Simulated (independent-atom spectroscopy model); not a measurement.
# X-ray fluorescence of K₂PtS₂

Material: K₂PtS₂, density 4.705 g/cm³ (from a cell in the Crystallography Open Database). Calculated with the Sherman equation for a thick sample under monochromatic light: primary fluorescence only, ideal detector. Only a fixed set of main lines is modelled (Kα, Kβ; from Sc Lℓ, Lη, Lα, Lβ1-4,6,15, Lγ1-3; from Gd Mα and Mβ, which are rough), and Siegbahn partners within 80 eV are merged at their weighted mean. Lines under 1 keV or 0.3 % are left out.

Conditions: 20.216 keV photons, incidence 30°, take-off 60° from the surface.

| energy (keV) | assignment | relative intensity | depth (μm) |
| --- | --- | --- | --- |
| 2.050 | Pt Mα1,2 | 3.5 | 2.1 |
| 2.127 | Pt Mβ | 1.7 | 2.0 |
| 3.313 | K Kα1,2 | 0.93 | 1.4 |
| 8.266 | Pt Lℓ | 4.5 | 7.9 |
| 9.362 | Pt Lα2 | 11.2 | 9.6 |
| 9.443 | Pt Lα1 | 100.0 | 9.8 |
| 9.975 | Pt Lη | 1.9 | 11 |
| 10.840 | Pt Lβ6 | 1.6 | 12 |
| 10.854 | Pt Lβ4 | 8.2 | 12 |
| 11.071 | Pt Lβ1 | 79.8 | 12 |
| 11.235 | Pt Lβ3 | 10.1 | 12 |
| 11.248 | Pt Lβ2,15 | 26.0 | 12 |
| 12.942 | Pt Lγ1 | 13.3 | 10 |
| 13.273 | Pt Lγ2 | 1.9 | 11 |
| 13.361 | Pt Lγ3 | 2.0 | 9.3 |

The depth is the 1/e sampling depth of each line in this geometry.

Question: How do the shares of the listed intensity compare with the atomic fractions?

Answer: Pt: 99.7 % of the intensity, 20.0 % of the atoms; K: 0.3 % of the intensity, 40.0 % of the atoms. Excitation, fluorescence yield and absorption in the matrix differ from line to line. No peak is listed for S (not excited, outside the range or under the cut).
